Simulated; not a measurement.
A plane-wave DFT run (scalar-relativistic PAW potentials unless the input names others): input and command.

```yaml
crystal:
  lattice:
    - [0.0, 2.9499419844, 2.3009547478]
    - [2.9499419844, 0.0, 2.3009547478]
    - [2.9499419844, 2.9499419844, 0.0]
  atoms:
    - { symbol: Si, position: [0.5, 0.5, 0.5] }
    - { symbol: Si, position: [0.75, 0.75, 0.75] }
basis:
  ecutwfc: 500
kpoints:
  mp_grid: { grid: [12, 12, 12] }
hamiltonian:
  xc: r2scan
scf:
  occupations: { method: gaussian, width: 0.05 }
  convergence: { dr2_threshold: 1.0e-16 }
  max_iter: 80
output:
  forces: true
  eigenvalues: true
  stress: true
```

```bash
dft run input.yaml --threads 1 --pin off --max-ram 2560MiB --backend cpu --events-out ev --progress --plain --runs-dir out
```

Abridged log:
```
Pseudopotentials: kind: paw
Pseudopotential: Si, paw, valence charge 4, recommended cutoff 500 eV (meta_gga)
Functional definition: r2SCAN
Crystal: 2 atoms, lattice volume = 40.047 Å³
Basis set: ecut = 500 eV, 1033 PW (Γ), exchange–correlation on 120×120×128 points (64 copies of the dense FFT grid, shifted against one another)
Bands: 8, of which v1, the nominal top of the filled ones, is band 4 counted from 1 (3 counted from 0)
Symmetry: 16 space group operations
Space group: I41/amd (ITA 141), of the structure as read, at distance tolerance 3.4e-5 Å
k-points: 163 of 1728
Initial density: superposition of atomic densities (neutral atoms: chi_scale 0, normalization atom), corrected by the library's trained network
Initial wavefunctions: pseudopotential atomic-orbital guess
Functional: x = r2scan, c = r2scan; τ floored in thin density (d = 2e-4 eV/Å³)
SCF iter   1: F=—  HF=-1277.737555 eV  |F-HF|=—  |Δ(HF+E_count)|=         —  Δρ=3.96e-3  dr2=4.71e-3  dr2_τ=1.06e-2  ethr=1.77e-3  ⟨swp⟩=6.1  Hψ=12180  notcnv=0
SCF iter   2: F=—  HF=-1277.751444 eV  |F-HF|=—  |Δ(HF+E_count)|=   1.39e-2  Δρ=2.77e-3  dr2=2.33e-3  dr2_τ=8.12e-6  ethr=5.89e-5  ⟨swp⟩=2.1  Hψ=3906  notcnv=0  defer=4
SCF iter   3: F=—  HF=-1277.751236 eV  |F-HF|=—  |Δ(HF+E_count)|=   2.07e-4  Δρ=4.17e-4  dr2=3.58e-5  dr2_τ=1.80e-6  ethr=2.91e-5  ⟨swp⟩=1.0  Hψ=1300  notcnv=0  defer=4
SCF iter   4: F=—  HF=-1277.751309 eV  |F-HF|=—  |Δ(HF+E_count)|=   7.23e-5  Δρ=1.40e-4  dr2=4.06e-6  dr2_τ=5.28e-8  ethr=4.48e-7  ⟨swp⟩=2.1  Hψ=1927  notcnv=0  defer=4
SCF iter   5: F=—  HF=-1277.751320 eV  |F-HF|=—  |Δ(HF+E_count)|=   1.09e-5  Δρ=1.26e-5  dr2=5.91e-8  dr2_τ=4.85e-10  ethr=5.08e-8  ⟨swp⟩=2.0  Hψ=1956  notcnv=0  defer=4
SCF iter   6: F=—  HF=-1277.751319 eV  |F-HF|=—  |Δ(HF+E_count)|=   9.78e-7  Δρ=1.38e-6  dr2=5.17e-10  dr2_τ=3.29e-11  ethr=7.39e-10  ⟨swp⟩=2.2  Hψ=1907  notcnv=0  defer=4
SCF iter   7: F=—  HF=-1277.751319 eV  |F-HF|=—  |Δ(HF+E_count)|=   1.41e-9  Δρ=1.96e-7  dr2=9.28e-12  dr2_τ=1.90e-13  ethr=6.46e-12  ⟨swp⟩=2.0  Hψ=1959  notcnv=0  defer=4
SCF iter   8: F=—  HF=-1277.751319 eV  |F-HF|=—  |Δ(HF+E_count)|=  1.55e-11  Δρ=2.42e-8  dr2=1.09e-13  dr2_τ=1.66e-15  ethr=1.16e-13 (applied; sched 1.00e-12)  ⟨swp⟩=2.0  Hψ=1957  notcnv=0  defer=4
SCF iter   9: F=—  HF=-1277.751319 eV  |F-HF|=—  |Δ(HF+E_count)|=  1.14e-12  Δρ=5.92e-9  dr2=7.09e-15  dr2_τ=6.03e-17  ethr=1.37e-15 (applied; sched 1.00e-12)  ⟨swp⟩=2.0  Hψ=1954  notcnv=0  defer=4
SCF iter  10: F=-1277.751319 eV  HF=-1277.751319 eV  |F-HF|=2.27e-13  |Δ(HF+E_count)|=  2.27e-13  Δρ=1.37e-10  dr2=2.18e-18  dr2_τ=8.60e-20  ethr=1.00e-12  ⟨swp⟩=1.4  Hψ=4039  notcnv=0
SCF 1 converged in 10 iterations: F = -1277.751319 eV  dr2 = 2.18e-18
SCF converged after 10 iterations
Free energy (F): -1277.751319 eV
Harris-Foulkes:  -1277.751319 eV  (|F-HF|=2.27e-13)
Internal energy: -1277.750708 eV  (E = F + TS)
E sigma→0 (E₀):  -1277.751013 eV
Entropy (-TS):   -0.000611 eV (-0.306 meV/atom)
Fermi energy:    6.242834 eV
--- Forces (eV/Å), atoms counted from 1 ---
  atom   1  Si     0.00000000     0.00000000     0.00000000
  atom   2  Si     0.00000000     0.00000000     0.00000000
--- Stress (GPa, compression-positive) ---
       -6.444230       0.000000       0.000000
        0.000000      -6.444230       0.000000
        0.000000       0.000000       7.578367
  P = ⅓ Tr σ = -1.7700 GPa (-17.700 kbar)
```

One setting here is needlessly strict: a threshold far tighter than needed (scf.convergence.dr2_threshold: not typed → 1e-16). It leaves the result as it was and can only cost iterations: the run converged in 10 SCF iterations (reference: 6) with an energy at zero smearing within 0.01 meV/atom of the reference's, pressure -1.77 GPa, largest force 0.000 eV/Å, no gap on the mesh. A reference run from the same start on usual settings converged with pressure -1.77 GPa, largest force 0.000 eV/Å, no gap on the mesh.

The run took 6.4 s on 1 thread of Intel(R) Xeon(R) Platinum 8488C (Sapphire Rapids), with other jobs on the host, peak memory 0.49 GiB.